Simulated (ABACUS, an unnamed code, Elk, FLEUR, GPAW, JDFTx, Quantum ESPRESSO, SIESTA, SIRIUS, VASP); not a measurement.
SrCl2: programs and potentials compared

```
CELL_PARAMETERS angstrom
0.00000 3.48835 3.48835
3.48835 0.00000 3.48835
3.48835 3.48835 0.00000
ATOMIC_POSITIONS crystal
Sr 0.00000 0.00000 0.00000
Cl 0.75000 0.75000 0.75000
Cl 0.25000 0.25000 0.25000
```

Alike in all runs: task equation of state; functional PBEsol; k mesh 7 × 7 × 7; occupations fermi-dirac, width 0.05 eV; no spin polarisation; no spin-orbit coupling.

```csv
program and potentials,plane-wave cutoff (eV),notes,equilibrium volume (Å³/atom),bulk modulus (GPa)
"FLEUR, all-electron, FLAPW",-,-,27.47,38.0
"Elk, all-electron APW+lo, large basis",-,-,27.47,38.1
"SIRIUS, PseudoDojo 0.4.1 PBEsol standard (scalar relativistic)",937,-,27.46,38.1
"ABACUS, PseudoDojo NC SR 0.4.1 PBEsol standard, plane waves",925,-,27.46,38.1
"JDFTx, PseudoDojo-SR-PBEsol-0.4.1-standard with smoothed tails",925,-,27.46,38.1
"Quantum ESPRESSO, GBRV 1.5 PBEsol",612,-,27.46,38.1
"SIRIUS, all-electron FP-LAPW, apw+lo standard",-,-,27.48,38.5
"GPAW, PAW data sets generated for this functional",600,-,27.60,38.2
"VASP, PBE PAW files Cl, Sr_sv, 520 eV",520,potentials made for PBE,?,?
"unnamed code, all-electron LAPW, scalar-relativistic",-,-,27.47,38.1
"SIESTA, files PseudoDojo sr-pbesol-0.4.1-standard, DZP (energy shift 0.003 Ry; two zetas on semicore shells; d shell added on Sr)",-,atomic basis,27.67,40.0
```

Problem. Estimate from the other rows what the run with VASP, PBE PAW files Cl, Sr_sv, 520 eV gave.

Solution. Equilibrium volume 27.61 Å³/atom; bulk modulus 38.1 GPa. The other rows, which needn't bracket it: equilibrium volume 27.46 to 27.67; bulk modulus 38.0 to 40.0.

Run times (inputs of 3 atoms): PBEsol equation of state in the unnamed code, 34 s on 2 threads. The hosts were shared, so the times are rough. The unnamed code was a development build. Quantum ESPRESSO was version 7.5.
